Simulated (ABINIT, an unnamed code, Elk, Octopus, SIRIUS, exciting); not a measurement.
# Cost and result for the band gap of MgS

It takes space group F-43m (No. 216, cubic). Conventional cell: a = 5.666 Å, b = 5.666 Å, c = 5.666 Å, α = 90.00°, β = 90.00°, γ = 90.00°. S (site symmetry -43m) is surrounded by 4 Mg at 2.45 Å. Mg (site symmetry -43m) has 4 S at 2.45 Å as nearest neighbours.

The cell comes from a database or a generator and needn't be the stable form of this composition.

| rung | level | program and potentials | cutoff (eV) | k mesh | task | core time | chip | band gap (eV) | notes |
| --- | --- | --- | --- | --- | --- | --- | --- | --- | --- |
| GGA | PBEsol | unnamed code, PAW datasets made for the crystal | 200 | 8 × 8 × 8 | band structure | 18 s | AMD EPYC Zen 3 | 3.28 | 4 valence electrons an atom on average |
| LDA | LDA | ABINIT, PseudoDojo NC SR LDA v0.4.1 standard | 1088 | 6 × 6 × 6 | single point | - | Arm Neoverse V1 | 3.17 | 8 valence electrons an atom on average |
| LDA | LDA | ABINIT, JTH PAW LDA v2.0 | 544 | 8 × 8 × 8 | band structure | - | Arm Neoverse V2 | 3.17 | 8 valence electrons an atom on average |
| GGA | PBEsol | SIRIUS, PseudoDojo 0.4.1 PBEsol standard (scalar relativistic) | 1152 | 8 × 8 × 8 | single point | - | Intel Xeon Platinum 8488C Sapphire Rapids | 3.28 | 8 valence electrons an atom on average |
| GGA | PBEsol | ABINIT, PseudoDojo NC SR PBEsol v0.4.1 standard | 1034 | 6 × 6 × 6 | single point | - | Intel Xeon Platinum 8259CL Skylake/Cascade Lake | 3.28 | 8 valence electrons an atom on average |
| GGA | PBEsol | ABINIT, PseudoDojo NC SR PBEsol v0.4.1 standard | 1143 | 8 × 8 × 8 | single point | - | Arm Neoverse V1 | 3.28 | 8 valence electrons an atom on average |
| GGA | PBEsol | SIRIUS, all-electron FP-LAPW, apw+lo standard | - | 8 × 8 × 8 | single point | - | Intel Xeon Platinum 8259CL Skylake/Cascade Lake | 3.29 | - |
| GGA | PBEsol | Elk, all-electron APW+lo | - | 8 × 8 × 8 | band structure | - | Intel Xeon Skylake/Cascade Lake | 3.29 | - |
| LDA | LDA | Elk, all-electron APW+lo | - | 8 × 8 × 8 | band structure | - | Intel Xeon Skylake/Cascade Lake | 3.17 | - |
| LDA | LDA | exciting, all-electron LAPW+lo, shipped species files, valence relativity iora* | - | 8 × 8 × 8 | single point | - | Arm Neoverse V1 | 3.17 | - |
| GGA | PBEsol | Octopus, pseudodojo_pbesol (PseudoDojo 0.4, PBEsol) | - | 8 × 8 × 8 | single point | - | AMD EPYC 7R43 Zen 3 | 3.28 | 8 valence electrons an atom on average |

Times are single runs on shared hosts, so they are rough; meshes, cutoffs and the tasks' sizes weigh on the time. All rows: no spin polarisation. Gaps are the least found on the k mesh or the band path, and a mesh can miss the band edges. Meshes differ between rows, which moves values too. All levels ran on this one cell, unrelaxed unless noted. Meshes are those of the run's cell of 2 atoms unless a note names another. Runs on faulty files, with rough fits or with known faults for this quantity aren't shown. PBE isn't shown for this crystal. No row holds spin-orbit coupling.

By rung: LDA 3.17; GGA 3.28 to 3.29 (eV).
